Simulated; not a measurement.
**Cu (P6_3/mmc), two-dimensional strain map**

Theory: DFT PBE, scalar-relativistic, plane waves, PAW. Settings: plane waves to 420 eV, k-mesh 24×24×12 (Γ-centred), Gaussian smearing 0.15 eV. No spin polarisation. Energies are free energies at this smearing, counted from the undisturbed cell; pressure is positive in compression.

Zero of the scan (as given, not relaxed at this level; it stands at 7.2 GPa; this form isn't the usual structure):

```yaml
crystal:
  lattice:
    - [2.53410, 0.00000, 0.00000]
    - [-1.26705, 2.19459, 0.00000]
    - [0.00000, 0.00000, 4.11257]
  atoms:
    - { symbol: Cu, position: [0.33333, 0.66667, 0.25000] }
    - { symbol: Cu, position: [0.66667, 0.33333, 0.75000] }
```

The cell is strained by p along both x and y and by q along z, fractional coordinates fixed. Points are written (p, q).

p was sampled at -0.050, -0.025, 0.000, 0.025, 0.050 and q at -0.050, -0.025, 0.000, 0.025, 0.050.

Problem. Where on the computed points is the energy highest, and how high?

Solution. At (-0.050, -0.050): 243.5 meV/atom.

Problem. Away from (0, 0), which computed point is lowest?

Solution. (0.000, 0.025): -8.6 meV/atom.

The map, in meV/atom:

| p \ q | -0.050 | -0.025 | 0.000 | 0.025 | 0.050 |
| --- | --- | --- | --- | --- | --- |
| -0.050 | 243.5 | 177.7 | 132.8 | 105.2 | 91.7 |
| -0.025 | 128.1 | 76.1 | 42.9 | 25.4 | 20.7 |
| 0.000 | 62.2 | 22.7 | 0.0 | -8.6 | -5.6 |
| 0.025 | 34.3 | 6.3 | -6.8 | -7.4 | 2.3 |
| 0.050 | 35.0 | 18.0 | 13.8 | 20.5 | 36.3 |

Cost: 25 runs of about 2.8 core-minutes in all, on Intel Xeon 6975P-C (Granite Rapids) (shared hosts).